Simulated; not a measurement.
A run of the program is set up as follows.

input.yaml

```yaml
crystal:
  lattice:
    - [3.9935904432, 0.0, 0.0]
    - [-1.9967952216, 3.4585507761, 0.0]
    - [0.0, 0.0, 6.58610919]
  atoms:
    - { symbol: As, position: [0.6666666667, 0.3333333333, 0.8740159] }
    - { symbol: As, position: [0.3333333333, 0.6666666667, 0.3740159] }
    - { symbol: Ga, position: [0.6666666667, 0.3333333333, 0.4999841] }
    - { symbol: Ga, position: [0.3333333333, 0.6666666667, 0.9999841] }
hamiltonian:
  xc: rpbe
  pseudopotentials: { kind: paw }
  dispersion: d3bj
kpoints:
  mp_grid: { grid: [8, 8, 4] }
scf:
  occupations: { method: fermi_dirac, width: 0.05 }
output:
  forces: true
  stress: true
  write_density: true
  write_potential: true
  elf: true
  volumetric_format: npy
relax:
  f_tol: 0.01
  max_steps: 40
  cell: { stress_tol: 0.05 }
```

Potentials or basis: built-in PAW.

Command:

```console
$ dft run input.yaml --threads 2 --pin off --max-ram 5632MiB --backend cpu --events-out ev --progress --plain --runs-dir out
```

(1) Estimate the band gap on the k mesh.

(2) Predict the space group after relaxing (to 0.05 Å).

## Answers

(1) 0.99 eV, direct.

(2) P6_3mc (No. 186).

Caveat: the plane-wave basis is chosen anew once the cell has moved, so the energies of steps on either side of that aren't comparable.

Cost: the RPBE+D3(BJ) cell relaxation behind this (4 atoms in its input) took 84 s on 2 threads of Intel Xeon at 2.5 GHz (Skylake/Cascade Lake), with a peak memory of 0.42 GiB. The host was shared with other jobs. The program was a development build.
